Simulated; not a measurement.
## SiO2 (P6_422), ideal shear of a crystal plane

Level of theory: DFT r2SCAN, scalar-relativistic, plane waves, PAW. Cutoff 500 eV, Γ-centred 5×5×2 k-points, Gaussian smearing of 0.05 eV. No spin polarisation. Energies are free energies at this smearing, counted from the undisturbed cell; pressure is positive in compression.

The undisturbed cell (relaxed at this level; this form isn't the usual structure):

```
Si O
1.0
    -5.05968    0.00000    0.00000
    -2.52984   -4.38181    0.00000
     0.00000    0.00000   11.08217
Si O
6 12
Cartesian
  -3.7948 -2.1909 8.7734
  -3.7948 -2.1909 3.2323
  -1.2649 -2.1909 10.6204
  -1.2649 -2.1909 5.0793
  -2.5298 0.0000 6.9264
  -2.5298 0.0000 1.3853
  -1.5805 -0.9125 0.4618
  -1.5805 -0.9125 6.0028
  -5.0597 -1.8250 9.6969
  -5.0597 -1.8250 4.1558
  -4.1104 -3.4693 7.8499
  -4.1104 -3.4693 2.3088
  -6.0090 -3.4693 0.4618
  -6.0090 -3.4693 6.0028
  -2.5298 -2.5568 9.6969
  -2.5298 -2.5568 4.1558
  -3.4792 -0.9125 7.8499
  -3.4792 -0.9125 2.3088
```

The cut lies on the cell's a–b face, a (0 0 1) plane (indices in the standard cell, whose axes needn't be the Cartesian ones shown) of area 22.17 Å², between layers 0.92 Å apart. Vector c is tilted by f times 1·a − 1·b (length 5.060 Å) with the atoms' Cartesian places fixed: one unrelaxed fault a cell. The traction is dγ/du, the slope of γ against the slip u in Å. Some rows repeat others by symmetry and weren't run.

```csv
f,γ (mJ/m²),traction (GPa)
0.0000,0,0.0
0.1000,4313,189.2
0.2000,17823,255.0
0.3000,19271,-201.2
0.4000,7984,-155.3
0.5000,4635,0.0
0.6000,7984,155.3
0.7000,19271,201.2
0.8000,17823,-255.0
0.9000,4313,-189.2
```

Read off the first barrier and the stress needed to climb it, and compare with Frenkel's sinusoid.

The traction changes sign between f = 0.200 and 0.300, so by linear interpolation the first maximum lies at f = 0.256, a slip of 1.29 Å, with γ ≈ 21481 mJ/m², which stands in for the unstable fault energy γ_us, and the steepest sampled slope before it is 255.0 GPa. A sinusoid γ = γ_us sin²(πu/λ) with its maximum there has λ = 2.59 Å and a largest slope πγ_us/λ = 260.6 GPa (1 mJ/m² per Å = 0.01 GPa). The stand-in is too high: the stress and forces give a traction of 296.4 GPa across the line at this point, so it is no saddle, and slip that bends off the line crosses lower.

Is there a metastable fault on this line?

The samples dip to a local minimum of 4635 mJ/m² at f = 0.500. If it survives relaxation and slip across the line, it is a planar fault that lets a dislocation split into partials, more widely the lower its energy (an antiphase boundary, where the slip puts unlike atoms in each other's places).

The cut is rigid; relaxing the faces lowers these energies and usually the stresses.

Cost: 6 runs of about 5.5 core-minutes in all, on Oxide Virtual Turin-like Processor (Zen 5) (shared hosts).